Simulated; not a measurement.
Migration of F in WO3

These are results of an electronic-structure code, DFT PBE, scalar-relativistic, plane waves, PAW, not measurements. (420 eV cutoff, 3×3×3 k-mesh, Gaussian smearing of 0.02 eV, no spin polarisation)

Host crystal, relaxed:

```xyz
4
Lattice="3.8261 0.0000 0.0000 0.0000 3.8261 0.0000 0.0000 0.0000 3.8261" Properties=species:S:1:pos:R:3 pbc="T T T"
W     0.0000    0.0000    0.0000
O     0.0000    0.0000    1.9131
O     0.0000    1.9131    0.0000
O     1.9131    0.0000    0.0000
```

In a supercell of 16 host sites with charge -1, interstitial F hops to an equivalent place, moving 0.99 Å between the relaxed ends. Climbing-image nudged elastic band at fixed cell with images 0 (start) to 6 (end), the path measured over all atoms, converged to 0.05 eV/Å; the order of the saddle wasn't checked, and the small cell leaves errors of about a tenth of an eV.

Supercell rows in host cell vectors: -1 1 1; 1 -1 1; 1 1 -1. F was set at (0.500, 0.500, 0.500) of the host cell.

At the relaxed start F has 1 W at 1.97 Å, 3 O at 2.38 Å.

Spin-orbit coupling is left out, which matters for the bands and energies of heavy elements.

**Question.** How high is the barrier, and where does the atom pass?

**Answer.** 0.85 eV at image 3, where F has 1 O at 2.27 Å, 2 W at 2.34 Å, 4 O at 2.46 Å.

Cost: 1 run of about 34 core-minutes, on Intel Xeon Processor @ 2.50GHz (Skylake/Cascade Lake) (shared hosts).